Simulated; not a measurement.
Predict the output of the script below (unnamed code through its Python package).

Script `snp.py`:
```python
'''Stop the SCF of SnP from a callback once the residual is small.'''

import logging
import sys

import dft as az

logging.basicConfig(stream=sys.stdout, format='%(levelname)s:%(name)s:%(message)s')
log = logging.getLogger('dft_job')
log.setLevel(logging.INFO)

XC = 'pbesol'
ECUT = 450
KGRID = (5, 5, 3)
OCCUPATIONS = 'Fixed'
MAX_SCF = 85


def main() -> None:
    snp = (
        az.Lattice.from_parameters(4.13247145, 4.13247145, 6.87646681, alpha=90, beta=90, gamma=120)
        .space_group(164)
        .atom('Sn', (1 / 3, 2 / 3, 0.66718395))
        .atom('P', (0.0, 0.0, 0.84196636))
    )

    calculation = (
        snp.calculation()
        .functional(XC)
        .pseudopotentials('paw')
        .basis(ECUT)
        .kpoints(*KGRID, center='gamma')
        .occupations(OCCUPATIONS)
        .scf(max_iterations=MAX_SCF)
    )

    token = az.CancelToken()


    def watch(event):
        if event['event'] == 'scf_iter':
            row = event['data']
            log.info(f'iteration {row["iter"]:2d}  Harris-Foulkes {row["harris_foulkes_ev"]:.5f} eV  residual {row["dr2_ev"]:.2e} eV')
            if row['dr2_ev'] < 1e-4:
                token.cancel()


    try:
        calculation.session().plan().execute(on_event=watch, cancel=token)
        log.info('finished before the stop was seen')
    except az.CancelledError:
        log.info('stopped by the token')


if __name__ == '__main__':
    main()
```

```console
$ python snp.py
INFO:dft_job:iteration  1  Harris-Foulkes -13379.64157 eV  residual 4.00e-02 eV
RunWarning: iter 1: σ=0 fill of 19 bands saw a band overlap (occupied 8.2005 eV > unoccupied 8.0717 eV) — on an unconverged iterate often a transient of an unconverged empty band; one that stands at [...]
INFO:dft_job:iteration  2  Harris-Foulkes -13379.63162 eV  residual 2.25e-03 eV
INFO:dft_job:iteration  3  Harris-Foulkes -13379.63110 eV  residual 4.06e-04 eV
INFO:dft_job:iteration  4  Harris-Foulkes -13379.63108 eV  residual 7.75e-05 eV
INFO:dft_job:stopped by the token
```
(Warnings from the package without file and line, shortened.)

Reading the output:
- Total energies depend on the potentials; only differences at equal settings carry meaning. A total without «per atom» is that of the cell as typed.
- This cell is a computed structure, which may not be the phase found in nature.
- Finished in 1.2 s on 1 thread of Intel(R) Xeon(R) Platinum 8488C (Sapphire Rapids), with other jobs on the host, peak memory 0.39 GiB.

(Lines on the test bed's own set-up are left out of the output.)
